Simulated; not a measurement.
# HgF: further runs on the relaxed cell

The task here is to estimate one member of a computed series from the others.

Method: DFT PBE+D3(BJ), scalar-relativistic, plane waves, PAW.

2 further runs of the same task are left out: 2 set aside as unsound or not needed.

**The starting structure**

It takes space group I4/mmm (No. 139, tetragonal). The conventional cell has a = 3.749 Å, b = 3.749 Å, c = 10.945 Å, α = 90.00°, β = 90.00°, γ = 90.00°. Around Hg (site symmetry 4mm) lie 1 F at 2.15 Å. F (site symmetry 4mm) has 1 Hg at 2.15 Å as nearest neighbours.

Structure file:

```
Hg F
1.0
    -1.87475    1.87475    5.47226
     1.87475   -1.87475    5.47226
     1.87475    1.87475   -5.47226
Hg F
2 2
Direct
  0.11647 0.11647 0.00000
  0.88353 0.88353 0.00000
  0.31335 0.31335 0.00000
  0.68665 0.68665 0.00000
```

This cell was relaxed beforehand with the same method: volume 19.23 Å³/atom, gap on the mesh 1.73 eV.

Set-up of the first run:

input.yaml

```yaml
crystal:
  lattice:
    - [-1.8558102908, 1.8558102908, 5.4169777057]
    - [1.8558102908, -1.8558102908, 5.4169777057]
    - [1.8558102908, 1.8558102908, -5.4169777057]
  atoms:
    - { symbol: Hg, position: [0.1164726398, 0.1164726398, 0.0] }
    - { symbol: Hg, position: [0.8835273602, 0.8835273602, 0.0] }
    - { symbol: F, position: [0.3133526765, 0.3133526765, 0.0] }
    - { symbol: F, position: [0.6866473235, 0.6866473235, 0.0] }
basis:
  ecutwfc: 420
kpoints:
  mp_grid: { grid: [10, 10, 10] }
hamiltonian:
  xc: pbe
  dispersion: d3bj
scf:
  occupations: { method: gaussian, width: 0.02 }
output:
  forces: true
  stress: true
  eigenvalues: true
  write_density: true
  write_potential: true
  elf: true
  volumetric_format: npy
relax:
  adjacent_minimum: "off"
  f_tol: 0.01
  max_steps: 30
  cell: { stress_tol: 0.1, fix: [volume] }
```

Command:

```bash
> dft run input.yaml --threads 1 --pin off --max-ram 2560MiB --backend cpu --events-out ev --progress --plain --runs-dir out
```

Steps of the session up to this table: The cell scaled to 0.97 of its volume; Point at V/V0 = 1.03; The cell scaled to 0.94 of its volume; The cell scaled to 1.06 of its volume; Point at V/V0 = 0.91; Point at V/V0 = 1.10; Volume × 0.88.

One table of the session follows, with a row left open; its other results are not shown here.

It belongs to the step «Energy against volume». 

| volume (Å³/atom) | energy above the lowest point (meV/atom) | pressure (GPa) | gap on the mesh (eV) |
| --- | --- | --- | --- |
| 16.925 | 34.6 | 5.66 | 0.94 |
| 17.502 | 17.9 | 3.75 | 1.17 |
| 18.079 | 7.3 | 2.22 | 1.39 |
| 18.656 | 1.7 | 0.99 | 1.57 |
| 19.233 | 0.0 | 0.02 | 1.73 |
| 19.810 | 1.4 | -0.80 | 1.88 |
| 20.387 | ? | ? | ? |
| 21.157 | 12.9 | -1.89 | 2.22 |

Estimate the missing values for volume (Å³/atom) = 20.387.

Worked estimate for «energy above the lowest point (meV/atom)». A straight line through the neighbours (19.810, 1.4) and (21.157, 12.9) gives 1.4 + (12.9 − 1.4) × (20.387 − 19.810) / (21.157 − 19.810) = 6.3; a parabola fitted to 3 rows on both sides gives 4.9.

**Answer.** energy above the lowest point (meV/atom): 5.1; pressure (GPa): -1.37; gap on the mesh (eV): 2.03. In «energy above the lowest point (meV/atom)» the line misses by +1.2 and the parabola by -0.2.

Caveats from the session: The absorption edge (2.6 eV along z) is to be set beside the least direct gap on the SCF mesh, 2.54 eV; the indirect gap of 1.73 eV gives no absorption without phonons.

Time and hardware: 9 of the runs behind this (inputs of 4 atoms) took 21 s to 2.4 min of wall time each (median 27 s), on one thread of AMD EPYC 9R45 (Zen 5). For example: PBE+D3(BJ) fixed-volume relaxation (7 runs), 21 to 42 s each; PBE+D3(BJ) cell relaxation, 28 s. Each time covers all that its run computed. The hosts were shared with other jobs. The program was a development build.
